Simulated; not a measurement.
## Phonon-limited resistivity of HfTc, calculated with an electronic-structure code

Space group Pm-3m (No. 221), 2 atoms in the cell of the first input below: a = 3.267 Å, b = 3.267 Å, c = 3.267 Å, α = 90.00°, β = 90.00°, γ = 90.00°.

The structure is a measured one, not always of the ambient phase, relaxed without spin–orbit coupling to zero pressure (pressure 0.0 GPa with this functional, without spin–orbit coupling). Functional: PBE.

Input:

```yaml
crystal:
  lattice:
    - [3.2671735964, 0.0, 0.0]
    - [0.0, 3.2671735964, 0.0]
    - [0.0, 0.0, 3.2671735964]
  atoms:
    - { symbol: Hf, position: [0.0, 0.0, 0.0] }
    - { symbol: Tc, position: [0.5, 0.5, 0.5] }
basis:
  ecutwfc: 600
  ecutrho_ratio: 5
kpoints:
  mp_grid: { grid: [10, 10, 10] }
hamiltonian:
  xc: pbe
scf:
  occupations: { method: methfessel_paxton, width: 0.2 }
output: {}
phonons:
  supercell: [2, 2, 2]
  qpath:
    path:
      - [[0.0, 0.0, 0.0], [0.0, 0.5, 0.0], [0.5, 0.5, 0.0], [0.0, 0.0, 0.0], [0.5, 0.5, 0.5], [0.0, 0.5, 0.0]]
      - [[0.5, 0.5, 0.5], [0.5, 0.5, 0.0]]
    npoints: 6
  electrical_resistivity: { mesh: [20, 20, 20], temperatures: [50, 100, 200, 300, 500] }
  superconductivity: { mesh: [20, 20, 20], eliashberg_equations: false }
  masses: [{ species: Tc, mass: 98.0 }]
```

```bash
dft run input.yaml --threads 8 --pin off --max-ram 15360MiB --backend cpu --events-out ev --progress --plain --runs-dir out
```

Time: 120 s on 8 threads of Arm Neoverse V2, with other jobs on the host, peak memory 4.2 GiB.

λ_tr,xx from the finest mesh down: 0.322, 0.340, 0.358. The next coarser mesh moves the resistivity at 300 K by 9 % along the axis that moves most.

The run gives λ_tr,xx = 0.322 and a Drude plasma energy ħω_p,xx = 7.28 eV.

Task: Estimate the resistivity along x at 300 K from the high-temperature formula.

Result: ħ/τ = 2π λ_tr k_B T = 0.0523 eV and ρ = 1/(ε0 ω_p² τ) = 7.34 μΩ cm. The Boltzmann solution gives 7.00 μΩ cm, so the estimate is 5 % high, which is less than the mesh moves the solution along x.

```csv
T (K),ρ_xx (μΩ cm),ρ_zz (μΩ cm),"formula, xx","R_H, field along x, y or z (10⁻¹¹ m³/C)"
50,0.31,0.31,1.22,19.2
100,1.62,1.62,2.45,18.9
200,4.39,4.39,4.89,18.6
300,7.00,7.00,7.34,18.6
500,12.20,12.20,12.23,18.6
```

At 300 K the next coarser mesh moves R_H by up to 5 %.

At 50 K the solution is 0.25 times the linear formula, and at 500 K 1.00 times. The formula is meant for temperatures above the phonon energies and for bands that vary little within k_B T.

Caveats: no spin-orbit coupling, which matters for these elements; not converged in the fine mesh; small supercell, couplings not converged in it.

The resistivity lies well below the linear formula at 50 K and joins it by 500 K, as expected when phonons freeze out. On cooling, fewer modes are thermally populated, and those that remain have mostly long wavelengths and deflect electrons through small angles, which relaxes the current poorly. Near room temperature the modes are almost classical, so the scattering rate grows nearly in proportion to temperature. The agreement at 500 K supports the use of the formula there, but it is no independent test of the coupling strength, which enters both results.

The equal resistivities along x and z follow from cubic symmetry. The positive Hall coefficient suggests that hole-like parts of the Fermi surface outweigh electron-like ones in the Hall response. In a metal with several d-derived bands, however, it doesn't give a carrier density directly. Its slight decrease on warming is too small to establish a change in scattering anisotropy. A measured resistivity would also contain scattering from defects and site disorder, which would matter most at low temperature.
